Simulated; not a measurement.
**NbN: a line through an energy map**

The task here is to estimate one member of a computed series from the others.

Method: DFT PBE, scalar-relativistic, plane waves, PAW.

16 further runs of the same task are left out: 16 set aside as unsound or not needed.

### The system as given

The structure is cubic, space group Fm-3m (No. 225). Conventional cell: a = 4.421 Å, b = 4.421 Å, c = 4.421 Å, α = 90.00°, β = 90.00°, γ = 90.00°. Nb (site symmetry m-3m) has 6 N at 2.21 Å as nearest neighbours. N (site symmetry m-3m) is surrounded by 6 Nb at 2.21 Å.

Coordinates:

```
CELL_PARAMETERS angstrom
0.00000 2.21073 2.21073
2.21073 0.00000 2.21073
2.21073 2.21073 0.00000
ATOMIC_POSITIONS crystal
Nb 0.50000 0.50000 0.50000
N 0.00000 0.00000 0.00000
```

This cell was relaxed beforehand with the same method: volume 10.80 Å³/atom, gap on the mesh none (metal).

### The scan

The energy is mapped over volume and the cell's shape.

The axes are (1) volume per atom: 7 values from 9.51 to 12.10 Å³; (2) c/a of the conventional cell: 7 values from 0.923 to 1.083.

Nothing else is relaxed (symmetry fixes all fractional coordinates). Energies count from the relaxed crystal. Points are written as (first, second).

Set-up of the first run:

The input, input.yaml:

```yaml
crystal:
  lattice:
    - [0.0, 2.1887324781, 2.0749183892]
    - [2.1887324781, 0.0, 2.0749183892]
    - [2.1887324781, 2.1887324781, 0.0]
  atoms:
    - { symbol: Nb, position: [0.5, 0.5, 0.5] }
    - { symbol: "N", position: [0.0, 0.0, 0.0] }
basis:
  ecutwfc: 520.0
kpoints:
  mp_grid: { grid: [20, 20, 20] }
hamiltonian:
  xc: pbe
scf:
  occupations: { method: gaussian, width: 0.15 }
output:
  forces: true
  stress: true
  eigenvalues: true
```

Run with:

```sh
$ dft run input.yaml --threads 1 --pin off --max-ram 2048MiB --backend cpu --events-out ev --progress --plain --runs-dir out
```

Among the steps run: The run at (9.94 Å³, 0.948); Grid point (10.37 Å³, 0.948); The run at (10.80 Å³, 0.948); Grid point (11.24 Å³, 0.948); Point (11.67 Å³, 0.948); Point (12.10 Å³, 0.948).

One of the session's tables, all rows but one given; the rest of the session is left out.

```
volume per atom (Å³)  energy (meV/atom)  slope (meV/atom per Å³)  pressure (GPa)
                9.51                243                     −342              55
                9.94                125                     −208              33
               10.37                 59                     −100              16
               10.80                 35                      −13               2
               11.24                 45                       57              −9
               11.67                  ?                        ?               ?
               12.10                142                      159             −25
```

Estimate the missing values for volume per atom (Å³) = 11.67.

Worked estimate for «energy (meV/atom)». A straight line through the neighbours (11.24, 45) and (12.10, 142) gives 45 + (142 − 45) × (11.67 − 11.24) / (12.10 − 11.24) = 94; a parabola fitted to 3 rows on both sides gives 81.

The run gave: energy (meV/atom): 83; slope (meV/atom per Å³): 114; pressure (GPa): −18. In «energy (meV/atom)» the line misses by +11 and the parabola by -2.

Energies count from the relaxed crystal. Rows without a step come from runs not printed here or follow by symmetry. Slopes come from the forces (and the stress, where the cell changes), not from differences of energies.

In words: The lowest point of the line is at 10.80 Å³, 35 meV/atom from the zero. Energies and slopes round the minimum, fitted together, put the minimum at 10.878 Å³, with a curvature of about 170 meV/atom per (Å³)². V·d²E/dV² there is about 300 GPa, a bulk modulus under this line's constraint. The well is lopsided: two grid steps out, the energy rises by 90 meV/atom towards smaller values and 47 meV/atom towards larger ones. The highest point computed, at 9.51 Å³, lies 207 meV/atom above the lowest. This is one cut through a surface in two coordinates; the map's lowest point lies off it.

Run times: 8 timed runs behind this (inputs of 2 atoms) took 5.5 s to 4.5 min of wall time each (median 6 s), on one thread of AMD EPYC 9R45 (Zen 5). For example: PBE single point (6 runs), 5.5 to 6.3 s each; PBE cell relaxation, 6.7 s. The times give a sense of scale, and aren't a controlled comparison. The hosts were shared, so the times are rough. The program was a development build.
